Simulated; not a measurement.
Method: DFT PBE, scalar-relativistic, plane waves, PAW. All cells share a 420 eV cutoff and Γ-centred k meshes spaced at most about 0.3 Å⁻¹ (2π included). No spin polarisation in the final relaxations.

Temperature and zero-point effects are left out.

Two forms of In2O3 were relaxed alike.

A.

Space group R3m:H (No. 160). a = 3.549 Å, b = 3.549 Å, c = 19.176 Å, α = 90.00°, β = 90.00°, γ = 120.00°
```tsv
atom	site	symmetry	x	y	z
In	3a	3m	0.3333	0.6667	0.0351
In	3a	3m	0.6667	0.3333	0.2039
O	3a	3m	0.0000	0.0000	0.0266
O	3a	3m	0.0000	0.0000	0.2522
O	3a	3m	0.3333	0.6667	0.1481
```

B.

Space group I-4m2 (No. 119). a = 3.646 Å, b = 3.646 Å, c = 11.853 Å, α = 90.00°, β = 90.00°, γ = 90.00°
```csv
atom,site,symmetry,x,y,z
In,4f,2mm.,0.0000,0.5000,0.3919
O,4e,2mm.,0.5000,0.5000,0.3228
O,2b,-4m2,0.5000,0.5000,0.0000
```

Question: Which form is favoured at zero pressure, and by what margin per atom?

Answer: A is lower, by 293 meV/atom. A has space group R3m (No. 160), 13.9 Å³/atom and a gap of 0.48 eV on its mesh; B has space group I-4m2 (No. 119), 15.8 Å³/atom and a gap of 0.27 eV. Counting O atoms around In (those within 1.25 times the shortest such distance or 1.15 times the sum of covalent radii; a plus sign parts nearer from farther groups; a slash parts the counts of unlike sites), A has In 5/6 and B has In 2+2. The denser one is the lower, and pressure would at first widen the difference. In A, In on its first site is surrounded by 5 O at 2.06–2.23 Å; In on its second site has 6 O at 2.25–2.31 Å; O on its first site is surrounded by 3 In at 2.06 Å; 2 more sites not described. In B, around In lie 2 O at 2.00 Å and 2 O at 2.23 Å; around O on a site of symmetry 2mm lie 2 In at 2.00 Å; O on a site of symmetry -4m2 has 4 In at 2.23 Å. Both come from invented guesses. A third cell relaxed alike, in R-3c (a cell as deposited in COD), lies 64 meV/atom below the lower of the two.

Kohn–Sham gaps at this level usually fall short of measured ones. A magnetic state wasn't ruled out in cells without spin, among them R3m, I-4m2. Cells relaxed within their symmetry can be saddle points.

The 293 meV/atom preference for A follows the more complete bonding around indium. In³⁺ is a fairly large d¹⁰ ion with no strong directional preference, and in oxides it usually gains most electrostatic energy with about six oxygen neighbours. A comes close to this with counts of 5 and 6, whereas B has only 2+2 and leaves part of its oxygen bound to just two In. The short 2.00 Å contacts in B are the usual response to low coordination, but they evidently don't make up for the missing neighbours. The same open linkage probably accounts for B's larger volume.

A is nevertheless only the better of two trial structures. The R-3c cell lies another 64 meV/atom lower, which fits the known corundum-type form of In2O3, with six-coordinate In and four-coordinate O. That form is itself usually obtained under pressure, while the ordinary phase is cubic bixbyite. Since bixbyite isn't among the cells compared, the energies don't identify the ground state or give A's full distance from it.

Cost: 3 of the runs behind this (PBE cell relaxation; inputs of 5 to 10 atoms) took 28 s to 2.2 min of wall time each, on one thread of Intel Xeon 6975P-C (Granite Rapids). Launch command: `dft run input.yaml --threads 1 --pin off --max-ram 2560MiB --backend cpu --events-out ev --progress --plain --runs-dir out`. The hosts were shared, so the times are rough. The program was a development build.
